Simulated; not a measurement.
LaHg, DFT, PBE, all-electron LAPW, scalar-relativistic, run on 1 thread of Arm Neoverse V1 on a shared host.

The cell is COD entry 1523850, as deposited and not checked against the literature; nothing was relaxed. The listed cell was then made from it by scaling, straining or moving an atom.

Command: `dft run input.yaml --threads 1 --pin off --max-ram 2048MiB --backend cpu --events-out ev --progress --plain --runs-dir out`

```yaml
crystal:
  lattice:
    - [3.837, 0.0, 0.0]
    - [0.0, 3.837, 0.0]
    - [0.0, 0.0, 3.837]
  atoms:
    - { symbol: La, position: [0.5, 0.5, 0.5130310138] }
    - { symbol: Hg, position: [0.0, 0.0, 0.0] }
kpoints:
  mp_grid: { grid: [11, 11, 11] }
scf:
  occupations: { method: fermi_dirac, width: 0.08 }
hamiltonian:
  xc: pbe
  pseudopotentials: { kind: all_electron, lapw: { basis_error: 0.001 } }
output:
  forces: true
  stress: true
  eigenvalues: true
```

How large is the problem that the program sets up?

126 irreducible k-points, 257 plane waves at Γ, 38 bands.

Estimate the wall time and the peak memory.

110 s of wall time for 12 SCF iterations, with a peak of 0.47 GiB. Times on shared machines scatter by tens of per cent.

And the same cell and mesh by PAW (frozen-core files), asked for forces, stress, eigenvalues, efg, write_density, write_potential, elf, on the same hardware?

24 s, peak memory 0.51 GiB.

And the same cell and mesh by crystal-made all-electron datasets, asked for forces, stress, eigenvalues, efg, on the same hardware?

55 s, peak memory 0.81 GiB.
